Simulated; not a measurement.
## Hf$_{3}$N$_{4}$: random displacements

These are results of an electronic-structure code, DFT PBEsol, scalar-relativistic, plane waves, PAW, not measurements. Cutoff 420 eV, Γ-centred 12×12×12 k-points, Gaussian smearing of 0.05 eV. Spin–orbit coupling is left out, which matters for the heavy elements here. No spin polarisation. Energies are free energies at this smearing, counted from the undisturbed cell; pressure is positive in compression.

Reference structure (as given, not relaxed at this level, and it needn't be the usual structure):

```
CELL_PARAMETERS angstrom
1.70459 0.98415 8.41159
-1.70459 0.98415 8.41159
0.00000 -1.96830 8.41159
ATOMIC_POSITIONS crystal
Hf 0.22199 0.22199 0.22199
Hf 0.77801 0.77801 0.77801
Hf 0.00000 0.00000 0.00000
N 0.62189 0.62189 0.62189
N 0.86774 0.86774 0.86774
N 0.13226 0.13226 0.13226
N 0.37811 0.37811 0.37811
```

The atoms are displaced (Å, in the unstrained cell):

```tsv
atom	ux	uy	uz
Hf1	0.060	0.053	-0.085
Hf2	-0.070	-0.038	0.105
Hf3	-0.068	-0.146	-0.054
N4	-0.082	-0.004	-0.107
N5	0.103	0.019	0.230
N6	0.030	-0.028	-0.088
N7	0.026	0.143	-0.002
```

Strain (Voigt, engineering shear): (0.0042, -0.0043, 0.0011, 0.0285, -0.0057, -0.0012).

**Question.** What are the energy change, the stress and the forces?

**Answer.** ΔE = 173.6 meV/atom; stress (xx, yy, zz, yz, xz, xy; compression positive) (7.78, 7.26, -6.57, -6.36, -3.26, 3.99) GPa; gap on the mesh 1.11 eV.
| atom | Fx (eV/Å) | Fy | Fz |
| --- | --- | --- | --- |
| Hf1 | 1.08 | -1.10 | 2.73 |
| Hf2 | 2.36 | 0.54 | -2.71 |
| Hf3 | 0.30 | 0.11 | -0.54 |
| N4 | 0.64 | 0.33 | 1.33 |
| N5 | -1.86 | 0.66 | -3.56 |
| N6 | -2.07 | 0.05 | 2.40 |
| N7 | -0.44 | -0.59 | 0.35 |

Cost: 1 run of about 2.9 core-minutes, on Intel Xeon 6975P-C (Granite Rapids) (shared hosts).